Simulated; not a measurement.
ZnPt:

```
CELL_PARAMETERS angstrom
2.86400 0.00000 0.00000
0.00000 2.86400 0.00000
0.00000 0.00000 3.51000
ATOMIC_POSITIONS crystal
Pt 0.00000 0.00000 0.00000
Zn 0.50000 0.50000 0.50000
```

Base run:

- Program: an electronic-structure code
- Functional: PBEsol
- Potentials or basis: built-in PAW
- Cutoff: 420 eV (not typed: the program's choice for these potentials)
- k mesh: 9 × 9 × 8
- Occupations: fermi-dirac, width 0.05 eV
- Spin: no spin polarisation

Its results: band gap on the k mesh none (metal or under the smearing width); pressure -5.8 GPa.

The run is repeated on the same cell with these changes: functional from PBEsol to r2SCAN; cutoff from 420 eV (not typed: the program's choice for these potentials) to 500 eV (not typed: the program's choice for these potentials). What comes out?

Band gap on the k mesh none (metal or under the smearing width); pressure -3.2 GPa.

Caveats: spin-orbit coupling is left out, which moves the levels of the heavy elements; the PAW data sets come from PBE, with cores solved anew for the run's functional, which leaves a small shift of forces and pressure.

Wall-clock times with 2 atoms in the input: PBEsol band structure, 2.4 s on 2 threads of Arm Neoverse V2; r2SCAN band structure, 6.3 s on 2 threads of Arm Neoverse V1. The times give a sense of scale, and aren't a controlled comparison. The hosts were shared with other jobs. The program was a development build.
